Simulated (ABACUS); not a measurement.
# InP (F-43m) in ABACUS: a series of runs, part 2 of 2

ABACUS 3.10.1. Earlier steps stand in the parts before.

### Step 4. Single point, TM

INPUT

```
INPUT_PARAMETERS
suffix              InP
calculation         scf
basis_type          pw
pseudo_dir          ./
symmetry            1
dft_functional      MGGA_X_TM+MGGA_C_TM
ecutwfc             82
pseudo_rcut         10
nspin               1
nbands              19
ks_solver           dav
smearing_method     fd
smearing_sigma      0.00367493
scf_thr             1e-08
scf_nmax            100
mixing_type         broyden
mixing_beta         0.7
cal_force           1
cal_stress          1
mixing_tau          1
out_chg             1
kpar                4
```

STRU

```
ATOMIC_SPECIES
In 114.8180 In_ONCV_PBE-1.2.upf
P 30.9738 P_ONCV_PBE-1.2.upf

LATTICE_CONSTANT
1.8897261246

LATTICE_VECTORS
0.0000000000 2.9305000000 2.9305000000
2.9305000000 0.0000000000 2.9305000000
2.9305000000 2.9305000000 0.0000000000

ATOMIC_POSITIONS
Direct

In
0.0
1
0.0000000000 0.0000000000 0.0000000000 1 1 1

P
0.0
1
0.7500000000 0.7500000000 0.7500000000 1 1 1
```

KPT

```
K_POINTS
0
Gamma
5 5 5 0 0 0
```

Potentials or basis: SG15 ONCV 1.2 PBE, plane waves.

Run with:

```sh
$ OMP_NUM_THREADS=1 mpirun -np 4 abacus > log
```

running log:

```text
ABACUS v3.10.1

               Atomic-orbital Based Ab-initio Computation at UStc

 ------------------------------------------------------------------------------------

 READING GENERAL INFORMATION
                           global_out_dir = OUT.InP/
                           global_in_card = INPUT
                               pseudo_dir = ./
[... 8 lines left out ...]

 READING ATOM TYPE 1
                               atom label = In
                      L=0, number of zeta = 1
                      L=1, number of zeta = 1
                      L=2, number of zeta = 1
             number of atom for this type = 1

 READING ATOM TYPE 2
                               atom label = P
                      L=0, number of zeta = 1
                      L=1, number of zeta = 1
                      L=2, number of zeta = 1
             number of atom for this type = 1

                        TOTAL ATOM NUMBER = 2
DIRECT COORDINATES
    atom                   x                   y                   z     mag                  vx                  vy                  vz
taud_In1            0.0000000000        0.0000000000        0.0000000000  0.0000        0.0000000000        0.0000000000        0.0000000000
taud_P1            0.7500000000        0.7500000000        0.7500000000  0.0000        0.0000000000        0.0000000000        0.0000000000

                          Volume (Bohr^3) = 339.666
                             Volume (A^3) = 50.3332

 Lattice vectors: (Cartesian coordinate: in unit of a_0)
                   +0             +2.9305             +2.9305
              +2.9305                  +0             +2.9305
              +2.9305             +2.9305                  +0
 Reciprocal vectors: (Cartesian coordinate: in unit of 2 pi/a_0)
            -0.170619           +0.170619           +0.170619
            +0.170619           -0.170619           +0.170619
            +0.170619           +0.170619           -0.170619
 The esolver type has been set to : ksdft_pw

                PAO radial cut off (Bohr) = 10

 Read in pseudopotential file is In_ONCV_PBE-1.2.upf
                     pseudopotential type = NC
          exchange-correlation functional = PBE
                 nonlocal core correction = 0
[... 191 lines left out ...]

 -------------------------------------------
 SELF-CONSISTENT
 -------------------------------------------
                                 init_chg = atomic

 PW ALGORITHM --------------- ION=   1  ELEC=   1--------------------------------
 Notice: Threshold on eigenvalues was too large.
 hsover_error=0.18 > DRHO=0.129159
 Origin diag ethr = 0.01
 New diag ethr = 0.000717551

 Density error is 0.129033083886
                          Error Threshold = 0.000717551345766
----------------------------------------------------------
     Energy           Rydberg                 eV
----------------------------------------------------------
 E_KohnSham     -117.4625388390      -1598.1598297571
 E_Harris       -118.6334359323      -1614.0907019971
 E_Fermi        0.5606179787         7.6275989122
----------------------------------------------------------
[... 75 lines left out ...]
 Density error is 5.98275022916e-10
                          Error Threshold = 6.34915344318e-11
----------------------------------------------------------
     Energy           Rydberg                 eV
----------------------------------------------------------
 E_KohnSham     -117.5434434686      -1599.2605937133
 E_KS(sigma->0) -117.5434432058      -1599.2605901382
 E_Harris       -117.5435362354      -1599.2618558706
 E_band         -2.9969235815        -40.7752371795
 E_one_elec     -40.7798626291       -554.8384954126
 E_Hartree      30.0477622963        408.8207793794
 E_xc           -17.0909384127       -232.5341465797
 E_Ewald        -89.7204041976       -1220.7087239502
 E_entropy(-TS) -0.0000005255        -0.0000071502
 E_descf        0.0000000000         0.0000000000
 E_exx          0.0000000000         0.0000000000
 E_Fermi        0.5874737205         7.9929900245
----------------------------------------------------------

 charge density convergence is achieved
 final etot is -1599.2605937 eV
 EFERMI = 7.9929900245 eV

 STATE ENERGY(eV) AND OCCUPATIONS    NSPIN == 1
 1/3 kpoint (Cartesian) = 0.0000 0.0000 0.0000 (4279 pws)
       1       -6.50499      0.0160000
       2       -6.50499      0.0160000
       3       -6.50499      0.0160000
       4       -6.36014      0.0160000
       5       -6.36014      0.0160000
       6       -3.99478      0.0160000
[... 53 lines left out ...]
      18        21.4064        0.00000
      19        21.4064        0.00000

------------------------------------------------------------------------------------------
 TOTAL-FORCE (eV/Angstrom)
------------------------------------------------------------------------------------------
                       In1         0.0000000000         0.0000000000         0.0000000000
                        P1         0.0000000000         0.0000000000         0.0000000000
------------------------------------------------------------------------------------------

----------------------------------------------------------------
 TOTAL-STRESS (KBAR)
----------------------------------------------------------------
         7.7627206496         0.0000000000        -0.0000000000
         0.0000000000         7.7627206496        -0.0000000000
         0.0000000000        -0.0000000000         7.7627206496
----------------------------------------------------------------
 TOTAL-PRESSURE: 7.762721 KBAR

 --------------------------------------------
 !FINAL_ETOT_IS -1599.2605937132568670 eV
 --------------------------------------------
```

What came out:

| Item | Value |
| --- | --- |
| Free energy | -1599.2606 eV |
| Pressure | 0.8 GPa |
| Band gap on the k mesh | 0.82 eV, direct |

Levels at points of the mesh, in eV from the valence-band top:
| k point | band 6 | band 7 | band 8 | band 9 | band 10 | band 11 | band 12 | band 13 |
| --- | --- | --- | --- | --- | --- | --- | --- | --- |
| (0.00, 0.00, 0.00) | -11.55 | 0.00 | 0.00 | 0.00 | 0.82 | 4.17 | 4.17 | 4.17 |

Caveat: the potentials were made for another functional, which shifts forces and pressure; spin-orbit coupling is left out, which moves the levels of the heavy elements.

### Step 5. Single point, RPBE

run_abacus.py

```python
"""ABACUS run from a structure file: ASE reads it, the script writes STRU, KPT and INPUT."""
import re
import subprocess
from ase.io import read
from ase.units import Bohr

atoms = read("InP.xyz")
atoms = atoms[(-atoms.numbers).argsort(kind="stable")]  # ABACUS lists atoms element by element
pseudo = {'In': 'In.upf', 'P': 'P.upf'}
orbital = {}
magmoms = None
kmesh = [6, 6, 6]
params = {
    'suffix': 'InP',
    'calculation': 'scf',
    'basis_type': 'pw',
    'pseudo_dir': './',
    'symmetry': 1,
    'dft_functional': 'GGA_X_RPBE+GGA_C_PBE',
    'ecutwfc': 71,
    'pseudo_rcut': 10,
    'nspin': 1,
    'nbands': 19,
    'ks_solver': 'dav',
    'smearing_method': 'fd',
    'smearing_sigma': 0.00367493,
    'scf_thr': 1e-08,
    'scf_nmax': 100,
    'mixing_type': 'broyden',
    'mixing_beta': 0.7,
    'cal_force': 1,
    'cal_stress': 1,
    'out_chg': 1,
    'kpar': 4,
}

symbols = atoms.get_chemical_symbols()
elements = list(dict.fromkeys(symbols))
lines = ["ATOMIC_SPECIES"] + [f"{e} {atoms.get_masses()[symbols.index(e)]:.4f} {pseudo[e]}" for e in elements]
if orbital:
    lines += ["", "NUMERICAL_ORBITAL"] + [orbital[e] for e in elements]
lines += ["", "LATTICE_CONSTANT", f"{1 / Bohr:.10f}", "", "LATTICE_VECTORS"]
lines += [" ".join(f"{x:.10f}" for x in v) for v in atoms.cell]
lines += ["", "ATOMIC_POSITIONS", "Direct"]
for e in elements:
    lines += ["", e, "0.0", str(symbols.count(e))]
    for i, p in enumerate(atoms.get_scaled_positions(wrap=False)):
        if symbols[i] == e:
            mag = "" if magmoms is None else " mag " + " ".join(str(x) for x in (magmoms[i] if isinstance(magmoms[i], list) else [magmoms[i]]))
            lines.append(" ".join(f"{x:.10f}" for x in p) + " 1 1 1" + mag)
open("STRU", "w").write("\n".join(lines) + "\n")
open("KPT", "w").write("K_POINTS\n0\nGamma\n%d %d %d 0 0 0\n" % tuple(kmesh))
open("INPUT", "w").write("INPUT_PARAMETERS\n" + "".join(f"{k:<20s}{v}\n" for k, v in params.items()))

done = subprocess.run(['mpirun', '-np', '4', 'abacus'])
if done.returncode:
    raise SystemExit(done.returncode)
log = open("OUT.InP/running_scf.log").read()
print("final energy (eV):", re.findall(r"FINAL_ETOT_IS (\S+)", log))
```

InP.xyz

```xyz
2
Lattice="0.0000000000 2.9305000000 2.9305000000 2.9305000000 0.0000000000 2.9305000000 2.9305000000 2.9305000000 0.0000000000" Properties=species:S:1:pos:R:3 pbc="T T T"
In     0.0000000000      0.0000000000      0.0000000000
P      4.3957500000      4.3957500000      4.3957500000
```

Potentials or basis: PseudoDojo NC SR 0.5 PBE standard, plane waves.

Run with:

```sh
$ OMP_NUM_THREADS=1 python run_abacus.py > log
```

It converged, with:

```yaml
Free_energy: -1998.5086 eV
Pressure: 5.0 GPa
Band_gap_on_the_k_mesh: 0.84 eV, direct
```

Levels at points of the mesh, in eV from the valence-band top:
| k point | band 5 | band 6 | band 7 | band 8 | band 9 | band 10 | band 11 | band 12 | band 13 | band 14 |
| --- | --- | --- | --- | --- | --- | --- | --- | --- | --- | --- |
| (0.00, 0.00, 0.00) | -14.10 | -11.48 | 0.00 | 0.00 | 0.00 | 0.84 | 4.16 | 4.16 | 4.16 | 8.85 |
| (0.50, 0.50, 0.50) | -14.09 | -9.78 | -5.66 | -0.96 | -0.96 | 1.61 | 4.87 | 4.87 | 7.29 | 9.70 |
| (0.50, 0.50, 0.00) | -14.07 | -9.14 | -5.68 | -2.29 | -2.29 | 1.89 | 2.37 | 9.38 | 9.65 | 9.65 |

Caveat: the potentials were made for another functional, which shifts forces and pressure; spin-orbit coupling is left out, which moves the levels of the heavy elements.

### Step 6. Single point, TASK

Edit run_abacus.py of step 5 so:

```diff
@@ -6,8 +6,8 @@
 
-atoms = read("InP.xyz")
+atoms = read("POSCAR")
 atoms = atoms[(-atoms.numbers).argsort(kind="stable")]  # ABACUS lists atoms element by element
-pseudo = {'In': 'In.upf', 'P': 'P.upf'}
+pseudo = {'In': 'In_ONCV_PBE-1.2.upf', 'P': 'P_ONCV_PBE-1.2.upf'}
 orbital = {}
 magmoms = None
-kmesh = [6, 6, 6]
+kmesh = [5, 5, 5]
 params = {
@@ -18,4 +18,4 @@
     'symmetry': 1,
-    'dft_functional': 'GGA_X_RPBE+GGA_C_PBE',
-    'ecutwfc': 71,
+    'dft_functional': 'MGGA_X_TASK+LDA_C_PW',
+    'ecutwfc': 82,
     'pseudo_rcut': 10,
@@ -32,2 +32,3 @@
     'cal_stress': 1,
+    'mixing_tau': 1,
     'out_chg': 1,
```

POSCAR

```
InP
1.0
    0.0000000000      2.9305000000      2.9305000000
    2.9305000000      0.0000000000      2.9305000000
    2.9305000000      2.9305000000      0.0000000000
In P
1 1
Direct
    0.0000000000      0.0000000000      0.0000000000
    0.7500000000      0.7500000000      0.7500000000
```

Potentials or basis: SG15 ONCV 1.2 PBE, plane waves.

Run with:

```sh
$ OMP_NUM_THREADS=1 python run_abacus.py > log
```

The run converged. Its results:

```yaml
Free_energy: -1557.3036 eV
Pressure: 158.3 GPa
Band_gap_on_the_k_mesh: 0.10 eV, direct
```

Levels at points of the mesh, in eV from the valence-band top:
```csv
k point,band 7,band 8,band 9,band 10,band 11,band 12
"(0.00, 0.00, 0.00)",0.00,0.00,0.00,0.10,4.47,4.47
```

Caveat: the pressure on the cell as given is tens of GPa; the potentials were made for another functional, which shifts forces and pressure; spin-orbit coupling is left out, which moves the levels of the heavy elements.

### Step 7. Overview

| task | level | potentials or basis | cell | k mesh | cutoff (eV) | max steps of the relaxation | force threshold | optimiser | stress threshold | gap on the mesh (eV) | pressure (GPa) |
| --- | --- | --- | --- | --- | --- | --- | --- | --- | --- | --- | --- |
| single point | rSCAN | SG15 ONCV 1.2 PBE, plane waves | as given | 5 × 5 × 5 | 1116 | - | - | - | - | 0.74 | 0.3 |
| relaxation of cell and atoms | rSCAN | SG15 ONCV 1.2 PBE, plane waves | relaxed | 5 × 5 × 5 | 1116 | 60 | 0.02 eV/Å | cg | 0.2 kbar | 0.72 | 0.0 |
| single point | TM | SG15 ONCV 1.2 PBE, plane waves | as given | 5 × 5 × 5 | 1116 | - | - | - | - | 0.82 | 0.8 |
| single point | RPBE | PseudoDojo NC SR 0.5 PBE standard, plane waves | as given | 6 × 6 × 6 | 966 | - | - | - | - | 0.84 | 5.0 |
| single point | TASK | SG15 ONCV 1.2 PBE, plane waves | as given | 5 × 5 × 5 | 1116 | - | - | - | - | 0.10 | 158.3 |

Alike in all rows: no spin polarisation; smearing fermi-dirac 0.05 eV.

Caveats: the potentials were made for another functional, which shifts forces and pressure; spin-orbit coupling is left out, which moves the levels of the heavy elements; the pressure on the cell as given is tens of GPa (some runs).

Absolute energies hang on the potentials; compare differences alone.

### Step 8. Comparison with measurements

Step 2. A measured gap of InP is 1.4236 eV (direct; 1.6 K; a printed reference work, data compilation); the calculated 0.74 eV misses it by -0.68 eV. Spin-orbit coupling on In is left out. The value is that of rSCAN, without temperature or zero-point motion.

Step 4. A measured gap of InP is 1.4236 eV (direct; 1.6 K; a printed reference work, data compilation); the calculated 0.82 eV misses it by -0.61 eV. Spin-orbit coupling on In is left out. The value is that of TM, without temperature or zero-point motion.

Step 5. A measured gap of InP is 1.4236 eV (direct; 1.6 K; a printed reference work, data compilation); the calculated 0.84 eV misses it by -0.59 eV. Spin-orbit coupling on In is left out. The value is that of RPBE, without temperature or zero-point motion. Semilocal functionals fall short of measured gaps as a rule.
